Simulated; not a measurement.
Runs of the program on LaP. Symmetry: Fm-3m, No. 225, cubic system. The conventional cell has a = 6.025 Å, b = 6.025 Å, c = 6.025 Å, α = 90.00°, β = 90.00°, γ = 90.00°. La (site symmetry m-3m) is surrounded by 6 P at 3.01 Å. P (site symmetry m-3m) has 6 La at 3.01 Å as nearest neighbours.

| task | level | U | cell | k mesh | smearing | q mesh | points for each segment of the path | atoms under strain | hubbard projectors | double counting | gap on the mesh (eV) | pressure (GPa) |
| --- | --- | --- | --- | --- | --- | --- | --- | --- | --- | --- | --- | --- |
| phonons | PBEsol | - | as given | 6 × 6 × 6 | fermi-dirac 0.05 eV | 2 × 2 × 2 | 8 | - | - | - | none | - |
| single point | RPBE+D4 | - | as given | 8 × 8 × 8 | gaussian 0.05 eV | - | - | - | - | - | none | -0.7 |
| elastic constants | PBEsol | - | as given | 6 × 6 × 6 | fermi-dirac 0.05 eV | - | - | relaxed | - | - | none | -1.6 |
| relaxation of cell and atoms | LDA+U | La f U = 8 eV | relaxed | 8 × 8 × 8 | gaussian 0.01 eV | - | - | - | ortho-atomic (the default) | fll (the default) | - | 0.0 |
| single point | RPBE | - | as given | 8 × 8 × 8 | gaussian 0.05 eV | - | - | - | - | - | none | (a) |

Alike in all rows: potentials or basis built-in PAW; no spin polarisation; cutoff (eV) 420.

Question: Fill in the values left out.

Answer: (a) 2.8.

Caveats: the PAW data sets come from PBE, with cores solved anew for the run's functional, which leaves a small shift of forces and pressure; pairwise dispersion overbinds metals, which lowers pressure and volume (some runs); elastic constants of metals need much finer meshes, so these are rough (some runs); the magnetic or orbital state may not be the lowest (some runs); the plane-wave basis is chosen anew once the cell has moved, so the energies of steps on either side of that aren't comparable (some runs); the U is typed as a test and isn't derived for this compound (some runs).

A k mesh can miss the band edges, and the runs leave out spin-orbit coupling on La.

A gap of «none» marks a metal or a gap under the smearing width.

Runs at the PBE level aren't shown here.

Wall-clock times: RPBE single point (2 atoms), 1.8 s on one thread; PBEsol elastic-constant run (2 atoms), 1.9 s on 2 threads; RPBE+D4 single point (2 atoms), 2.1 s on one thread; LDA+U cell relaxation (2 atoms), 2.1 s on 2 threads; PBEsol phonon run, 6 s on 2 threads. They ran on AMD EPYC 9R45 (Zen 5) or Intel Xeon at 2.3 GHz. Launch command of the longest: `dft run input.yaml --threads 2 --pin off --max-ram 5632MiB --backend cpu --events-out ev --progress --plain --runs-dir out`. The times give a sense of scale, and aren't a controlled comparison. The hosts were shared, so the times are rough. The program was a development build.
